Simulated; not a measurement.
A 4-atom cell of BaO (P6_3/mmc) from a materials database: a field-response calculation (clamped ions) (PBE). Cell and atoms come from a relaxation with r2SCAN.

The input:
```yaml
crystal:
  lattice:
    - [3.7867567961, 0.0, 0.0]
    - [-1.893378398, 3.2794275834, 0.0]
    - [0.0, 0.0, 6.6167311945]
  atoms:
    - { symbol: Ba, position: [0.3333333333, 0.6666666667, 0.25] }
    - { symbol: Ba, position: [0.6666666667, 0.3333333333, 0.75] }
    - { symbol: O, position: [0.0, 0.0, 0.5] }
    - { symbol: O, position: [0.0, 0.0, 0.0] }
kpoints:
  mp_grid: { grid: [6, 6, 4] }
hamiltonian:
  xc: pbe
scf:
  occupations: { method: fixed }
dielectric: {}
```

Run as `dft run input.yaml --threads 2 --pin off --max-ram 2211MiB --backend cpu --events-out ev --progress --plain --runs-dir out`.

**Question.** What wall time did it need on 2 threads of Arm Neoverse V2, with other jobs on the host, load about 0.2 per core, and how much host memory at the peak?

**Answer.** About 28 s, with a peak of 0.65 GiB.

**Question.** Predict the output.

**Answer.** The output, standing remarks left out:
```
Functional definition: PBE
Crystal: 4 atoms, lattice volume = 82.169 Å³
Basis set: ecut = 420 eV, 1607 PW (Γ)
Bands: 20, of which v1, the nominal top of the filled ones, is band 16 counted from 1 (15 counted from 0)
Symmetry: 24 space group operations
k-points: 47 of 144 (irreducible under 2 space group operations, time reversal used)
SCF 1 converged in 8 iterations: F = -13038.997028 eV  dr2 = 1.45e-11
SCF 1 converged in 4 iterations: F = -13038.996802 eV  dr2 = 2.61e-9
Free energy (F): -13038.997028 eV
Fermi energy:    9.000244 eV
--- Dielectric response (ions clamped): 3 representative field directions + reference, inside a basis on a mesh of 144 k-points ---
  ε∞ (high-frequency dielectric tensor):
        4.437477     0.000000     0.000000
        0.000000     4.437477     0.000000
        0.000000     0.000000     4.685009
  Born effective charges Z* (e; rows j = field, columns β = displacement):
    site 0:
         2.46239    0.00000    0.00000
         0.00000    2.46239    0.00000
         0.00000    0.00000    2.92481
    site 1:
         2.46239    0.00000    0.00000
         0.00000    2.46239    0.00000
         0.00000    0.00000    2.92481
    site 2:
        -2.46239    0.00000    0.00000
         0.00000   -2.46239    0.00000
         0.00000    0.00000   -2.92481
    site 3:
        -2.46239    0.00000    0.00000
         0.00000   -2.46239    0.00000
         0.00000    0.00000   -2.92481
  ε∞ is read to err by 1.4e-2, Z* by 1.1e-2 e
```
Iteration counts and the last digits belong to this one run.

The electronic dielectric tensor ε∞ is 4.44 along x and y, 4.69 along z. Born charges, averaged over directions: Ba +2.62, O -2.62 e.

Spin-unpolarised throughout; all numbers are computed.
